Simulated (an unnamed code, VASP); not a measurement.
**One calculation of YbH3, two programs**

Contents of INCAR:

```
PREC     = Accurate       # precision mode
ENCUT    = 520            # plane-wave cutoff, eV
EDIFF    = 1E-7           # SCF threshold, eV
ISMEAR   = -1             # smearing method
SIGMA    = 0.05           # smearing width, eV
LREAL    = False          # projectors in reciprocal space
LASPH    = True           # aspherical terms in the spheres
NELM     = 150            # most SCF steps
ALGO     = Normal         # electronic algorithm
ISIF     = 2              # what is computed and relaxed
LWAVE    = False          # write WAVECAR
LCHARG   = False          # write CHGCAR
ISPIN    = 2              # spin polarisation
MAGMOM   = 1 0 0 0        # initial moments
LORBIT   = 11             # projections on sites
LMAXMIX  = 6              # l up to which the mixer works
GGA      = PE             # functional
NBANDS   = 26             # bands
```

File KPOINTS:

```
regular mesh
0
Gamma
  9 9 9
```

The input POSCAR:

```
YbH3
1.0
    0.0000000000      2.5517934052      2.5517934052
    2.5517934052      0.0000000000      2.5517934052
    2.5517934052      2.5517934052      0.0000000000
Yb H
1 3
Direct
    0.0000000000      0.0000000000      0.0000000000
    0.5000000000      0.5000000000      0.5000000000
    0.2500000000      0.2500000000      0.2500000000
    0.7500000000      0.7500000000      0.7500000000
```

File input.yaml:

```yaml
crystal:
  lattice:
    - [0.0, 2.5517934052, 2.5517934052]
    - [2.5517934052, 0.0, 2.5517934052]
    - [2.5517934052, 2.5517934052, 0.0]
  atoms:
    - { symbol: Yb, position: [0.0, 0.0, 0.0], spin: 1.0 }
    - { symbol: H, position: [0.5, 0.5, 0.5] }
    - { symbol: H, position: [0.25, 0.25, 0.25] }
    - { symbol: H, position: [0.75, 0.75, 0.75] }
hamiltonian:
  xc: pbe
  pseudopotentials: { kind: paw }
magnetization:
  spin_polarized: true
kpoints:
  mp_grid: { grid: [9, 9, 9] }
scf:
  occupations: { method: fermi_dirac, width: 0.05 }
output:
  forces: true
  stress: true
  eigenvalues: true
  write_density: true
  write_potential: true
  elf: true
  volumetric_format: npy
```

Change from the starting cell: volume scaled by 0.94.

Alike in both runs: task single point; functional PBE; k mesh 9 × 9 × 9; occupations fermi-dirac, width 0.05 eV; collinear spin, ferromagnetic start.

|  | VASP | unnamed code |
| --- | --- | --- |
| version | VASP 6.6.1 | unnamed code |
| potentials or method | VASP PAW PBE potentials, release 64 (Yb, H) | unnamed-code PAW |
| plane-wave cutoff (eV) | 520 | 420 |
| valence electrons in the cell | 27 | 27 |

VASP gave:

```
gap on the k mesh at the Fermi level (eV)                     : none
pressure (GPa)                                                : -1.0
net moment per atom (μB)                                      : 0.04
size of the moment on the site where the two differ most (μB) : 0.14
```

Q: Estimate the unnamed code's values.

A: gap on the k mesh at the Fermi level (eV): none; pressure (GPa): -1.0; net moment per atom (μB): 0.04; size of the moment on the site where the two differ most (μB): 0.13.

Site moments also hang on the region over which each program counts them. A gap of «none» marks a metal or a gap that the smearing closes. The functional is the same, so the differences come from potentials, cutoffs and numerics.

Caveats: spin-orbit coupling is left out, which moves the levels of the heavy elements; without U or exact exchange the f levels are misplaced, which can close gaps and shift moments and volumes. The state reached can hang on the start; a lower one may exist.

Run times:

|  | VASP | unnamed code |
| --- | --- | --- |
| wall time | not given | 2.9 s |
| run on | 1 core | 2 threads |
| processor | Intel Xeon Platinum 8488C (Sapphire Rapids) | Arm Neoverse V2 |
| launch command | `mpirun -np 1 vasp_std > vasp.out` | `dft run input.yaml --threads 2 --pin off --max-ram 5120MiB --backend cpu --events-out ev --progress --plain --runs-dir out` |

Each time is that of a single run on a host shared with other jobs, which can slow it. A time includes anything else that the run computed. The unnamed code was a development build. These times show the scale of the cost.
